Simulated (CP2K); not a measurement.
Crystal: In2O3.

```xyz
10
Lattice="5.7818 0.0000 0.0000 3.1782 4.8299 0.0000 3.1782 1.7132 4.5159" Properties=species:S:1:pos:R:3 pbc="T T T"
In    4.5103    2.0955    1.5791
In    1.9053    0.6912    0.6099
In    7.9743    3.9628    2.8678
In   10.5794    5.3671    3.8370
O     6.8731    5.1880    1.1520
O     6.0972    4.4394    4.3221
O     7.9249    2.3080    2.4977
O     5.0340    1.6784    3.4099
O     5.8099    2.4270    0.2398
O     3.9822    4.5585    2.0642
```

The cell isn't the ideal one: atoms moved 0.5 Å in one direction.

Base run:

```yaml
Program: CP2K 2026.2
Functional: PBE
Potentials_or_basis: POTENTIAL_UZH In GTH-PBE-q13, O GTH-PBE-q6; ccGRB-D basis
Density_cutoff: 9524 eV
k_mesh: 5 × 5 × 5
Occupations: fermi-dirac, width 0.05 eV
Spin: no spin polarisation
```

Its results: band gap on the k mesh 1.47 eV, indirect (least direct gap 1.54 eV); pressure 42.2 GPa; largest force 16.054 eV/Å.

Problem. The run is repeated on the same cell with these changes: potentials or basis from POTENTIAL_UZH In GTH-PBE-q13, O GTH-PBE-q6; ccGRB-D basis to POTENTIAL_UZH In GTH-PBE-q13, O GTH-PBE-q6; DZVP-MOLOPT-PBE-GTH basis; basis sets from In ccGRB-D-q13, O ccGRB-D-q6 to In DZVP-MOLOPT-PBE-GTH-q13, O DZVP-MOLOPT-PBE-GTH-q6. What comes out?

Solution. Band gap on the k mesh 1.22 eV, indirect (least direct gap 1.30 eV); pressure 41.3 GPa; largest force 15.831 eV/Å.

Caveats: the pressure on the cell as given is tens of GPa; spin-orbit coupling is left out, which moves the levels of the heavy elements; the basis of atomic orbitals isn't converged, which shifts pressures, moduli and gaps; forces of over 1 eV/Å show positions far from the minimum, so gaps and moduli don't describe the material at rest.

A k mesh can miss the band edges.

Cost: of two timed runs behind this (PBE band structure; inputs of 10 atoms), the shorter needed 74 s of wall time and the longer 3.6 min, on one thread of Arm Neoverse V2. Launch command: `OMP_NUM_THREADS=1 cp2k.psmp -i in2o3_bands.inp -o in2o3_bands.out`. The hosts were shared with other jobs, which can slow a run.
